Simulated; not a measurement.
Runs of the program on CdS. Symmetry: P3m1, No. 156, trigonal system. Conventional cell: a = 4.261 Å, b = 4.261 Å, c = 5.804 Å, α = 90.00°, β = 90.00°, γ = 120.00°. Cd (site symmetry 3m) is surrounded by 3 S at 2.46 Å. S (site symmetry 3m) is surrounded by 3 Cd at 2.46 Å. Measurements of this composition are mostly on another form, of space group No. 186.

| task | level | spin | cell | k mesh | cutoff (eV) | points for each segment of the path | gap on the mesh (eV) | pressure (GPa) | relaxed volume (Å³/atom) | largest force (eV/Å) |
| --- | --- | --- | --- | --- | --- | --- | --- | --- | --- | --- |
| band structure | B3LYP | off | as given | 4 × 4 × 3 | 420 | 4 | 2.69 | 0.3 | - | 0.01 |
| band structure | r2SCAN50 | off | as given | 4 × 4 × 3 | 500 | 4 | 5.01 | -1.3 | - | 0.03 |
| relaxation of cell and atoms | HF | off | relaxed | 4 × 4 × 3 | 420 | - | 8.39 | 0.0 | 64.08 | - |
| band structure | HF | off | as given | 4 × 4 × 3 | 420 | 4 | 8.37 | 1.4 | - | 0.01 |
| single point | HSE06 | SOC, no magnetisation | as given | 3 × 3 × 2 | 420 | - | 2.49 | -0.6 | - | 0.01 |
| relaxation of cell and atoms | HSE03 | off | relaxed | 4 × 4 × 3 | 420 | - | 2.34 | 0.0 | 45.19 | - |
| relaxation of cell and atoms | HSE06 | off | relaxed | 4 × 4 × 3 | 420 | - | 2.55 | 0.0 | 45.15 | - |
| relaxation of cell and atoms | PBEsol0 | off | relaxed | 4 × 4 × 3 | 420 | - | (a) | 0.0 | (b) | - |
| band structure | HSE06 | off | as given | 4 × 4 × 3 | 420 | 4 | 2.49 | -0.7 | - | 0.02 |
| band structure | PBE0 | off | as given | 4 × 4 × 3 | 420 | 4 | 3.18 | -0.8 | - | 0.02 |
| band structure | r2SCANh | off | as given | 4 × 4 × 3 | 500 | 4 | 2.51 | -0.9 | - | 0.02 |
| relaxation of cell and atoms | B3LYP | off | relaxed | 4 × 4 × 3 | 420 | - | 2.73 | 0.0 | 51.56 | - |

Alike in all rows: potentials or basis built-in PAW; smearing fermi-dirac 0.05 eV; the mesh is coarse, so values aren't converged.

Fill in the values left out.

(a) 3.26; (b) 44.17.

Caveats: all runs use coarse meshes; the PAW data sets come from PBE, with cores solved anew for the run's functional, which leaves a small shift of forces and pressure; the thresholds are loose for stress (some runs); odd divisions of the mesh miss points on the zone boundary, where band edges often lie, so the gap on the mesh can be too wide (some runs); the plane-wave basis is chosen anew once the cell has moved, so the energies of steps on either side of that aren't comparable (some runs); the volume moved by over 15 % (some runs).

A k mesh can miss the band edges, and rows without SOC leave out spin-orbit coupling on Cd.

Run times: 12 timed runs behind this (inputs of 2 atoms) took 19 s to 3.1 min of wall time each (median 40 s), on 2 threads of AMD EPYC 7R13 (Zen 3) or AMD EPYC 7R32 (Zen 2), plus one NVIDIA H100 GPU for 9 of the runs. Among them: B3LYP band structure, 19 s on one NVIDIA H100 GPU, with 2 threads; PBEsol0 cell relaxation, 34 s on one NVIDIA H100 GPU, with 2 threads; HSE06 single point with spin-orbit coupling, 34 s on 2 threads; B3LYP cell relaxation, 57 s on one NVIDIA H100 GPU, with 2 threads; HSE06 cell relaxation, 1.9 min on 2 threads; HF cell relaxation, 3.1 min on one NVIDIA H100 GPU, with 2 threads. This isn't a like-for-like benchmark. The hosts were shared with other jobs. The program was a development build.
